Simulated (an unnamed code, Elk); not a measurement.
Fixed-spin-moment curve of MnRh (Pm-3m)

```xyz
2
Lattice="3.0440 0.0000 0.0000 0.0000 3.0440 0.0000 0.0000 0.0000 3.0440" Properties=species:S:1:pos:R:3 pbc="T T T"
Mn    0.0000    0.0000    0.0000
Rh    1.5220    1.5220    1.5220
```

The geometry is a structure as deposited in COD, held fixed and not relaxed.

Functional, mesh and filling: PBE, 13×13×13 k mesh, Fermi–Dirac smearing of 0.05 eV. PAW means the unnamed code on its default frozen-core files; LAPW is all-electron LAPW in the unnamed code; Elk is version 11.2.3 with local patches, all-electron APW+lo. Site moments are integrated in spheres about the atoms, whose radii differ between the methods. Start moments of the first PAW run (μB): Mn1 4.

Each run fixes M = N↑ − N↓ with two Fermi levels; the holding field B = (E_F↑ − E_F↓)/2μB is the slope of the free energy against M over μB. Energies count from each method's free run. The held moment starts on the atoms that carry the free run's moments.

The free PAW run: Site moments (μB): Mn1 3.48, Rh2 0.53. Cell moment 4.10 μB.

```tsv
M (μB/cell)	ΔF PAW (meV/cell)	ΔF LAPW (meV/cell)	ΔF Elk (meV/cell)	B, PAW (T)	largest site moment, PAW (μB)	pressure, PAW (GPa)
0.00	+1269.4	+1273.7	–	–	0.00	-19.3
1.35	+975.1	+969.0	+974.0	?	1.69	-13.1
2.74	+449.6	–	–	-6614	2.88	-7.1
3.69	+92.0	+92.5	+90.2	-5917	3.31	-4.3
4.51	+89.3	–	–	+5997	3.65	1.5
5.12	+391.0	+392.0	+392.5	+11330	3.86	7.7
6.14	+1525.4	+1526.2	–	+27151	4.13	?
```

Problem. What belongs in the row "6.14", column "pressure, PAW (GPa)"?

Solution. 21.4.

Problem. Fill in "B, PAW (T)" for the row "1.35".

Solution. -5586.

Against an unpolarised PAW run, spin polarisation gains 634.7 meV per atom; the pressure goes from -19.3 to -2.0 GPa, the usual magnetovolume effect: the magnetic state wants the larger volume.

Problem. Fit ΔF = E₀ + a₂M² + a₄M⁴ to the PAW points up to M = 5.12 μB, leaving out M = 4.51. What does the fit give, and how well does it predict the point left out?

Solution. E₀ = +1249.7 meV, a₂ = -140.13 meV/μB², a₄ = +4.095 meV/μB⁴, with a worst miss of 32.8 meV. At M = 4.51 it gives +93.6 meV against the computed +89.3. Since a₂ < 0 the minimum lies at M₀ = √(−a₂/2a₄) = 4.14 μB, against 4.10 μB from the free run.

Separate runs put a uniform field on the spins (g = 2):

```tsv
field (T)	M PAW (μB/cell)	M LAPW (μB/cell)
200	4.107	4.107
1000	4.144	4.144
3000	4.231	4.230
```

The rows needn't lie on one branch: at M = 0 the run is unmagnetised, and at some held moments the sites turn against each other (M = 1.35: 1.69, -0.33 μB), so slopes across such rows needn't follow B.

Elk makes no search for lower states. The unnamed-code runs typed with the search for lower states off end where their start leads. The magnetic state is the one that this cell and start allow. It needn't be the compound's measured order, which may need a larger cell or be absent.

Wall time of the runs with 2 atoms in the input: unnamed code (21 runs), 6.5 s to 2.3 min each. They ran on one thread of Arm Neoverse N1. Each time covers all that its run computed. The hosts were shared with other jobs. The unnamed code was a development build.
